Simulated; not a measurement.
# Ga2O3 (P1): relaxation of cell and atoms with PBEsol+D3(BJ)

Aim: the relaxation of cell and atoms of Ga2O3 with PBEsol+D3(BJ).

Everything below comes from runs of the program. Logs are shortened: lines on timing, memory, paths and dates and some standing lists are left out, and cuts for length are marked.

**1. The crystal as given**

The typed cell holds 10 atoms: a = 5.194 Å, b = 5.408 Å, c = 5.506 Å, α = 56.08°, β = 53.68°, γ = 54.68°.

**2. Relaxation of cell and atoms, PBEsol+D3(BJ)**

input.yaml

```yaml
crystal:
  lattice:
    - [2.31792125, 1.25812645, 4.47426622]
    - [-2.55099343, 1.42869694, 4.54915012]
    - [0.0311823, -3.00436059, 4.61370793]
  atoms:
    - { symbol: Ga, position: [0.35532441, 0.35765176, 0.35486328] }
    - { symbol: Ga, position: [0.14258232, 0.14427422, 0.14809317] }
    - { symbol: Ga, position: [0.64684635, 0.64193288, 0.64522376] }
    - { symbol: Ga, position: [0.85928943, 0.85230765, 0.85449679] }
    - { symbol: O, position: [0.55159001, 0.94817659, 0.25058366] }
    - { symbol: O, position: [0.2498911, 0.55249629, 0.94857095] }
    - { symbol: O, position: [0.94469321, 0.25448621, 0.54970061] }
    - { symbol: O, position: [0.44761172, 0.05485042, 0.74694518] }
    - { symbol: O, position: [0.74921867, 0.44349733, 0.05594139] }
    - { symbol: O, position: [0.05295279, 0.75032667, 0.44558121] }
hamiltonian:
  xc: pbesol
  pseudopotentials: { kind: paw }
  dispersion: d3bj
kpoints:
  mp_grid: { grid: [7, 7, 6] }
scf:
  occupations: { method: fermi_dirac, width: 0.05 }
output:
  forces: true
  stress: true
  eigenvalues: true
  write_density: true
  write_potential: true
  elf: true
  volumetric_format: npy
relax:
  f_tol: 0.01
  max_steps: 40
  cell: { stress_tol: 0.05 }
```

Potentials or basis: built-in PAW.

Run with:

```
$ dft run input.yaml --threads 4 --pin off --max-ram 11264MiB --backend cpu --events-out ev --progress --plain --runs-dir out
```

What it wrote:

```text
Warning: RAYON_NUM_THREADS=4 ignored (pool sized by the plan → 4); use --threads N
Engine: dft, x86_64-unknown-linux-gnu
Pseudopotentials: kind: paw
Pseudopotential: Ga, paw, valence charge 13, recommended cutoff 420 eV (normal), Ga.paw
Pseudopotential: O, paw, valence charge 6, recommended cutoff 420 eV (normal), O.paw
Functional definition: PBEsol
  exchange = pbesol_x
  correlation = pbesol_c
Crystal: 10 atoms, lattice volume = 96.036 Å³
Basis set: ecut = 420 eV, 1867 PW (Γ), exchange–correlation on 72×80×80 points (8 copies of the dense FFT grid, shifted against one another)
Bands: 54, of which v1, the nominal top of the filled ones, is band 44 counted from 1 (43 counted from 0)
Symmetry: 1 space group operations
Space group: P1 (ITA 1), of the structure as read, at distance tolerance 4.6e-5 Å
k-points: 148 of 294 (time reversal used)
Non-local potential: Ga, projectors of the file, l = 0: 2, l = 1: 2, l = 2: 3, l = 3: 1
Non-local potential: O, projectors of the file, l = 0: 2, l = 1: 2, l = 2: 1
PAW form: soft (Blöchl's): semilocal exchange-correlation on the pseudo side does not see the compensation charge
PAW frozen core: Ga, regenerated for the run's functional, and the local potential with it (the file was generated under x = pbe(κ = 0.804, μ = 0.2195149727645171), c = pbe(β = 0.06672455060314922))
PAW frozen core: O, regenerated for the run's functional, and the local potential with it (the file was generated under x = pbe(κ = 0.804, μ = 0.2195149727645171), c = pbe(β = 0.06672455060314922))
PAW one-centre angular grid: Ga, 590 points (default); XC on 64 Gauss nodes
PAW one-centre angular grid: O, 110 points (default); XC on 64 Gauss nodes
Initial density: superposition of atomic densities (neutral atoms: chi_scale 0, normalization atom), corrected by the library's trained network
Initial wavefunctions: pseudopotential atomic-orbital guess
Functional: x = pbesol(κ = 0.804, μ = 0.12345679012345678), c = pbesol(β = 0.046)
SCF iter   1: F=—  HF=-18343.245293 eV  |F-HF|=—  |Δ(HF+E_count)|=         —  Δρ=1.74e-2  dr2=2.19e-1  ethr=1.77e-3  ⟨swp⟩=6.0  Hψ=29367  notcnv=0  defer=68
preconditioner: auto → Resta (q_TF=auto, 2.689 Å⁻¹)  ε∞=4.9  [insulator: Δε(μ)=2.455 eV  Ē_g=18.051 eV  σ=0.050 eV  W_gap=1.00  n_scr=26 (ndim 8)  ℏωp=35.5 eV  f_vac=0.017  D(μ)=0.00/eV (n_scr^D=0)  ε∞_Penn≈4.9]
SCF iter   2: F=—  HF=-18343.180231 eV  |F-HF|=—  |Δ(HF+E_count)|=   6.51e-2  Δρ=2.34e-3  dr2=2.88e-3  ethr=2.49e-4  ⟨swp⟩=2.0  Hψ=12116  notcnv=0  defer=636
SCF iter   3: F=—  HF=-18343.180155 eV  |F-HF|=—  |Δ(HF+E_count)|=   7.57e-5  Δρ=1.16e-3  dr2=7.06e-4  ethr=3.27e-6  ⟨swp⟩=2.0  Hψ=11016  notcnv=0  defer=636
SCF iter   4: F=—  HF=-18343.180282 eV  |F-HF|=—  |Δ(HF+E_count)|=   1.27e-4  Δρ=4.69e-4  dr2=1.31e-4  ethr=8.02e-7  ⟨swp⟩=2.7  Hψ=14913  notcnv=0  defer=636
SCF iter   5: F=—  HF=-18343.180235 eV  |F-HF|=—  |Δ(HF+E_count)|=   4.68e-5  Δρ=9.73e-5  dr2=8.85e-6  ethr=1.49e-7  ⟨swp⟩=2.7  Hψ=15601  notcnv=0  defer=636
SCF iter   6: F=—  HF=-18343.180241 eV  |F-HF|=—  |Δ(HF+E_count)|=   5.75e-6  Δρ=3.08e-5  dr2=6.85e-7  ethr=1.01e-8  ⟨swp⟩=2.0  Hψ=13868  notcnv=0  defer=636
SCF iter   7: F=—  HF=-18343.180241 eV  |F-HF|=—  |Δ(HF+E_count)|=   1.36e-8  Δρ=1.54e-5  dr2=1.74e-7  ethr=1.14e-10  ⟨swp⟩=13.6  Hψ=58504  notcnv=0
SCF iter   8: F=-18343.180241 eV  HF=-18343.180241 eV  |F-HF|=4.83e-9  |Δ(HF+E_count)|=   1.37e-8  Δρ=3.09e-6  dr2=8.92e-9  ethr=1.14e-10  ⟨swp⟩=7.8  Hψ=47371  notcnv=0
SCF 1 converged in 8 iterations: F = -18343.180241 eV  dr2 = 8.92e-9
relax step   1: F+E_penalty+E_count = -18343.18024055 eV  Δ(F+E_penalty+E_count) = +0.000e0 eV  max|allowed force component| = 7.502e-1 eV/Å  Δτ_max = 0.0000 Å  P = +1.110 GPa  Ω = 96.036 Å³  (8 SCF iters, dr2 threshold 1.00e-7 eV, accepted)
Crystal: 10 atoms, lattice volume = 95.992 Å³
Basis set: ecut = 420 eV, 1873 PW (Γ), exchange–correlation on 72×80×80 points (8 copies of the dense FFT grid, shifted against one another)
Initial density: handed on by an earlier stage of this run
Initial wavefunctions: those handed on with the density
[... 82 lines left out ...]
SCF iter   3: F=—  HF=-18343.595243 eV  |F-HF|=—  |Δ(HF+E_count)|=   2.51e-7  Δρ=1.09e-6  dr2=8.36e-10  ethr=7.15e-12  ⟨swp⟩=2.0  Hψ=10632  notcnv=0
SCF iter   4: F=-18343.595243 eV  HF=-18343.595243 eV  |F-HF|=9.06e-10  |Δ(HF+E_count)|=  9.24e-10  Δρ=5.97e-7  dr2=7.28e-11  ethr=1.00e-12  ⟨swp⟩=5.2  Hψ=41394  notcnv=0
SCF 9 converged in 4 iterations: F = -18343.595243 eV  dr2 = 7.28e-11
relax step   9: F+E_penalty+E_count = -18343.59524331 eV  Δ(F+E_penalty+E_count) = +2.988e-5 eV  max|allowed force component| = 1.311e-4 eV/Å  Δτ_max = 0.0000 Å  P = +0.001 GPa  Ω = 95.719 Å³  stress off target by 5.72e-3 GPa  SCF on the basis re-selected at this cell (its energy is not comparable with the rows above)  (4 SCF iters)
basis re-selected at this cell: Δ(F+E_penalty+E_count) = +2.988e-5 eV, ΔP = +0.000 GPa vs the last step (what re-selecting the basis moved, of the pressure what is left beyond the Pulay correction that the steps carried, after the strain that the cell walked since its last selection, with what the two solves' SCF thresholds leave and, on support functions, any second-order correction that the steps lacked; it is no measure of the basis error at this ecutwfc). This SCF's stress stands 5.72e-3 GPa from its target on what of the cell is left free (relax.cell.stress_tol is 5.00e-2 GPa) and its largest allowed force component is 1.31e-4 eV/Å (relax.f_tol is 1.00e-2 eV/Å): within both
SCF converged after 4 iterations
Free energy (F): -18343.595243 eV
Harris-Foulkes:  -18343.595243 eV  (|F-HF|=9.06e-10)
Internal energy: -18343.595243 eV  (E = F + TS)
E sigma→0 (E₀):  -18343.595243 eV
Fermi energy:    10.709392 eV
--- Per-component energies (eV) ---
  E_band       = 12.557537
  E_kinetic    = 1521.709541
  E_local      = -8475.988384  (includes V_loc(G=0)·N_el)
  E_nonlocal   = 2029.585557
  E_hartree    = 3827.582949
  E_xc         = -706.496669
  E_vxc        = -789.283857  (∫ρ·V_xc dr)
  E_paw        = -8753.400557  (= ΣΔE_a)
  E_vpaw       = -1928.645818  (= ΣTr[D̂ρ^β])
  E_aug_tail   = 0.014513  (compensation charges beyond the density's cutoff)
  E_ewald      = -7788.413179
  E_disp       = -1.852654  (pairwise vdW)
  E_core_change = 3.663639  (= ΣΔE_core)
  E_smearing   = -0.000000  (= −TS)
  E_closure    = 0.000000  (closes the sum)
  Σ components = -18343.595243   (vs F -18343.595243, Δ=0.00e0)
--- Forces (eV/Å), atoms counted from 1 ---
  atom   1  Ga    -0.00005875     0.00003659     0.00013122
  atom   2  Ga     0.00005902     0.00007170    -0.00002013
  atom   3  Ga     0.00006447    -0.00005336    -0.00002987
  atom   4  Ga    -0.00004430    -0.00006511     0.00010870
  atom   5  O      0.00004450    -0.00000037    -0.00006183
  atom   6  O     -0.00000517     0.00000969    -0.00003791
  atom   7  O     -0.00002401    -0.00002121    -0.00000654
  atom   8  O     -0.00005654    -0.00000623     0.00000103
  atom   9  O      0.00000530     0.00000815    -0.00002457
  atom  10  O      0.00001556     0.00002010    -0.00005891
  max |Σ_I F_I| component: 1.19e-6 eV/Å
--- Stress (GPa, compression-positive) ---
        0.002079       0.003062       0.001438
        0.003062       0.000606       0.002373
        0.001438       0.002373       0.000081
  P = ⅓ Tr σ = 0.0009 GPa (0.009 kbar)
--- Band table (eV; the first three rows and the last of 148) ---
  k-point 0: bands = ["-9.8233", "-7.7503", "-7.7503", "-7.7111", "-7.6957", "-7.6957", "-3.4666", "-3.4666", "-3.3701", "-3.3701", "-3.2945", "-3.2688", "-3.2174", "-3.2174", "-3.1772", "-3.1772", "-3.1186", "-3.1186", "-3.0418", "-3.0383", "-3.0383", "-3.0331", "-2.7878", "-2.7877", "-2.1558", "-2.1558", "1.8957", "2.5504", "3.8205", "3.8206", "4.8524", "5.2022", "5.5170", "5.5170", "5.8107", "8.1907", "8.1909", "8.6661", "8.6661", "8.8751", "8.8884", "8.8886", "8.9460", "8.9461", "12.0562", "15.9278", "15.9603", "18.0955", "19.3652", "19.3656", "19.5741", "20.0600", "20.2900", "20.2903"]
  k-point 1: bands = ["-9.6941", "-7.8845", "-7.7625", "-7.7568", "-7.7072", "-7.6788", "-3.4517", "-3.4481", "-3.3687", "-3.3619", "-3.2951", "-3.2678", "-3.2105", "-3.2075", "-3.1909", "-3.1847", "-3.1306", "-3.1235", "-3.0544", "-3.0393", "-3.0362", "-2.9781", "-2.8235", "-2.7839", "-2.2782", "-2.1958", "2.0609", "2.5157", "3.4423", "4.3368", "4.5143", "5.3284", "5.8087", "6.1617", "6.4317", "7.4217", "8.0603", "8.1615", "8.4348", "8.6438", "8.6788", "8.7624", "9.0160", "9.1357", "12.9035", "15.8270", "16.3433", "17.7300", "18.4943", "19.0459", "20.0673", "20.1180", "20.7941", "20.9041"]
  k-point 2: bands = ["-9.3317", "-8.2804", "-7.7966", "-7.7838", "-7.7165", "-7.6943", "-3.4247", "-3.4013", "-3.3501", "-3.3452", "-3.2941", "-3.2758", "-3.2292", "-3.2249", "-3.1863", "-3.1843", "-3.1418", "-3.1278", "-3.0809", "-3.0428", "-3.0333", "-2.9300", "-2.8091", "-2.7583", "-2.4980", "-2.3343", "2.3613", "2.8666", "2.9231", "4.4167", "5.1013", "5.8261", "5.9386", "6.6149", "6.9985", "7.1528", "7.4892", "7.5244", "8.1997", "8.2484", "8.4671", "8.5532", "9.0120", "9.1546", "14.3903", "15.6973", "16.3594", "16.9652", "18.3696", "18.6561", "19.9493", "20.5040", "20.7604", "21.1992"]
  k-point 147: bands = ["-8.8860", "-8.6541", "-7.8828", "-7.8154", "-7.7835", "-7.6597", "-3.4299", "-3.3809", "-3.3546", "-3.3041", "-3.2911", "-3.2791", "-3.2701", "-3.2547", "-3.1894", "-3.1664", "-3.1453", "-3.1342", "-3.0669", "-3.0348", "-3.0266", "-3.0194", "-2.8697", "-2.7768", "-2.5105", "-2.3145", "2.5679", "2.9304", "3.6571", "4.1438", "5.3156", "5.3900", "6.1103", "6.5596", "7.0380", "7.2164", "7.2889", "7.6501", "8.0313", "8.1643", "8.2901", "8.6261", "8.8255", "9.0027", "15.5597", "15.6813", "16.2197", "16.4374", "18.2504", "19.1586", "19.3382", "20.2384", "20.8323", "20.9046"]
--- Relaxed structure (6 steps of the walk, 6 accepted, 3 SCFs on fresh bases) ---
  F+E_penalty+E_count = -18343.59524331 eV   max|allowed force component| = 1.311e-4 eV/Å   (the final SCF, on the basis selected at the relaxed cell)
  cell:  # Å, volume = 95.7187 Å³
    - [2.4896318416956755, 1.4372039771050422, 4.4574093042592775]
    - [-2.48999655353675, 1.4372758528329854, 4.4572805240443785]
    - [-0.00011823807484319382, -2.8752552195637797, 4.4571882496228525]
  atoms:
    - { symbol: Ga, position: [0.35576620658908426, 0.3557610623084087, 0.35576969248207646] }
    - { symbol: Ga, position: [0.14423055190869916, 0.14423510147976518, 0.14423433507702657] }
    - { symbol: Ga, position: [0.6442329862855417, 0.6442383159126107, 0.6442292240664363] }
    - { symbol: Ga, position: [0.8557684117863166, 0.8557642595455519, 0.8557649327147628] }
    - { symbol: O, position: [0.55277918869685, 0.9472249228086418, 0.2499985235464653] }
    - { symbol: O, position: [0.2499997750078703, 0.5527775388264762, 0.9472227779486203] }
    - { symbol: O, position: [0.9472209739809065, 0.25000118452023, 0.5527777336164891] }
    - { symbol: O, position: [0.44722197250293844, 0.05277594094864568, 0.7500010081199951] }
    - { symbol: O, position: [0.7499997467527317, 0.447223313486769, 0.052778438717348664] }
    - { symbol: O, position: [0.05278019648905974, 0.7499983801629002, 0.4472233337107788] }
```

Run time: 8.9 min. Hardware: 4 threads of AMD EPYC, shared host; peak memory 0.94 GiB.

What came out:

```yaml
Free_energy: -18343.5952 eV
Relaxed_volume: 9.57 Å³/atom
Relaxed_cell: a = 5.304 Å, b = 5.304 Å, c = 5.304 Å, α = 55.99°, β = 55.99°, γ = 55.99°
Space_group_after_relaxing_to_0.05_Å: R-3c (No. 167)
Energy_gained_by_relaxing: 41.5 meV/atom
Ionic_steps: 9
Pressure_after_relaxing: 0.0 GPa
Band_gap_on_the_k_mesh: 2.85 eV, indirect (least direct gap 3.11 eV)
```

Step by step:
```
step  energy change (eV)  largest force (eV/Å)  volume (Å³)
   1              0.0000                0.9526        96.04
   2             -0.3128                0.6080        95.99
   3             -0.3994                0.0129        95.70
   4             -0.4001                0.0023        95.64
   5             -0.4140                0.0051        95.64
   6             -0.4146                0.0015        95.72
   7             -0.4150                0.0017        95.72
   8             -0.4150                0.0001        95.72
   9             -0.4150                0.0001        95.72
```

Final structure:
```
Ga O
1.0
     2.48963    1.43720    4.45741
    -2.49000    1.43728    4.45728
    -0.00012   -2.87526    4.45719
Ga O
4 6
Direct
  0.35577 0.35576 0.35577
  0.14423 0.14424 0.14423
  0.64423 0.64424 0.64423
  0.85577 0.85576 0.85576
  0.55278 0.94722 0.25000
  0.25000 0.55278 0.94722
  0.94722 0.25000 0.55278
  0.44722 0.05278 0.75000
  0.75000 0.44722 0.05278
  0.05278 0.75000 0.44722
```

Caveat: odd divisions of the mesh miss points on the zone boundary, where band edges often lie, so the gap on the mesh can be too wide; the plane-wave basis is chosen anew once the cell has moved, so the energies of steps on either side of that aren't comparable; the pressure holds a Pulay correction of +0.9 GPa for the finite cutoff; the PAW data sets come from PBE, with cores solved anew for the run's functional, which leaves a small shift of forces and pressure. Expect the measured gap to be larger: semilocal functionals such as PBEsol lack the derivative discontinuity.
